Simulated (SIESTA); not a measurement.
## CsCaF3 under changes of volume

One of the cells (18.476 Å³/atom); the others are scaled copies at fixed shape and fractional positions:

```xyz
5
Lattice="4.5205 0.0000 0.0000 0.0000 4.5205 0.0000 0.0000 0.0000 4.5205" Properties=species:S:1:pos:R:3 pbc="T T T"
Cs    0.0000    0.0000    0.0000
Ca    2.2603    2.2603    2.2603
F     2.2603    2.2603    0.0000
F     2.2603    0.0000    2.2603
F     0.0000    2.2603    2.2603
```

The cell comes from a database or a generator and needn't be the stable form of this composition.

```yaml
Program: SIESTA 5.4.2
Functional: PBEsol
Potentials_or_basis: PseudoDojo 0.4 standard (PBEsol files)
Basis: DZP (energy shift 0.003 Ry; two zetas on semicore shells; d shell added on Cs, Ca)
Grid_cutoff: 800 Ry
Energy_shift: 0.003 Ry
k_mesh: 4 × 4 × 4
Occupations: fermi-dirac, width 0.05 eV
Spin: no spin polarisation
```

```csv
volume (Å³/atom),energy over the lowest point (meV/atom),pressure (GPa),gap on the mesh (eV)
17.367,5.06,2.4,7.33
17.737,1.11,1.1,7.18
18.106,0.00,-0.1,7.04
18.476,1.62,-1.2,6.91
18.845,?,?,?
19.215,11.41,-3.0,6.66
19.584,19.17,-3.7,6.55
```

Question: What does the run at 18.845 Å³/atom give?

Answer: Energy over the lowest point 5.53 meV/atom; pressure -2.1 GPa; gap on the mesh 6.78 eV.

Worked out: A Birch-Murnaghan fit of order 3 (a polynomial in V^(-2/3)) to the other rows has its minimum at 18.06 Å³/atom with B0 = V·E''(V) = 56 GPa and B' = 4.7. It gives 5.47 meV/atom at 18.845 Å³/atom, against the run's 5.53, and -dE/dV = -2.1 GPa, against -2.1. A straight line through the other rows of the gap, of slope -6.48 eV per unit of ln V, gives 6.79 eV, against the run's 6.78.

Energies are extrapolated to zero smearing.

Caveats: spin-orbit coupling is left out, which moves the levels of the heavy elements; the basis of atomic orbitals isn't converged, which shifts pressures, moduli and gaps.

A mesh can miss the band edges.

Time and hardware: 7 timed runs behind this (PBEsol single point; inputs of 5 atoms) took 65 to 71 s of wall time each (median 68 s), on one thread of Intel Xeon 6975P-C (Granite Rapids). Launch command of the longest: `siesta CsCaF3.fdf > CsCaF3.out 2>&1`. The hosts were shared with other jobs.
